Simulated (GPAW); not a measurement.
Se:

```
Se
1.0
     4.36620    0.00000    0.00000
    -2.18310    3.78124    0.00000
     0.00000    0.00000    4.95360
Se
3
Direct
  0.77460 0.77460 0.00000
  0.22540 0.00000 0.33333
  0.00000 0.22540 0.66667
```

```yaml
Program: GPAW 26.7.0
Task: relaxation of cell and atoms
Functional: BP86
Potentials_or_basis: PAW data sets generated in the run's folder for this functional
Cutoff: 600 eV
Basis: pw
k_mesh: 5 × 5 × 4
Occupations: fermi-dirac, width 0.05 eV
Spin: no spin polarisation
```

At the start: pressure 3.2 GPa; volume 27.26 Å³/atom.

**Question.** How do energy, volume and symmetry change on relaxing?

**Answer.** Over 8 steps the energy falls by 15.4 meV/atom and the volume is 28.65 Å³/atom (+5.1 %); space group P3_121 (No. 152, to 0.05 Å).

Step by step:
```
step  energy change (eV)  largest force (eV/Å)  pressure (GPa)  volume (Å³)
   1              0.0000                0.4947            3.19        81.78
   2             -0.0204                0.2992            2.26        82.42
   3             -0.0391                0.0581            0.49        83.85
   4             -0.0400                0.0896            0.30        84.10
   5             -0.0420                0.1260           -0.02        84.70
   6             -0.0442                0.1208           -0.22        85.41
   7             -0.0458                0.0645           -0.18        85.93
   8             -0.0462                0.0164           -0.02        85.96
```

Final structure:
```cif
data_structure
_symmetry_space_group_name_H-M 'P 1'
_symmetry_Int_Tables_number 1
_cell_length_a 4.4093
_cell_length_b 4.4093
_cell_length_c 5.1054
_cell_angle_alpha 90.000
_cell_angle_beta 90.000
_cell_angle_gamma 120.000
_cell_volume 85.96
loop_
_atom_site_label
_atom_site_type_symbol
_atom_site_fract_x
_atom_site_fract_y
_atom_site_fract_z
_atom_site_occupancy
Se1 Se 0.77458 0.77458 0.00000 1
Se2 Se 0.22542 0.00000 0.33333 1
Se3 Se 0.00000 0.22542 0.66667 1
```

Caveat: the real-space grid changes only in steps as the cell moves.

Timing: the BP86 cell relaxation behind this (3 atoms in its input) needed 2.4 min of wall time on one thread of Intel Xeon Platinum 8375C (Ice Lake). The host was shared, so the time is rough.
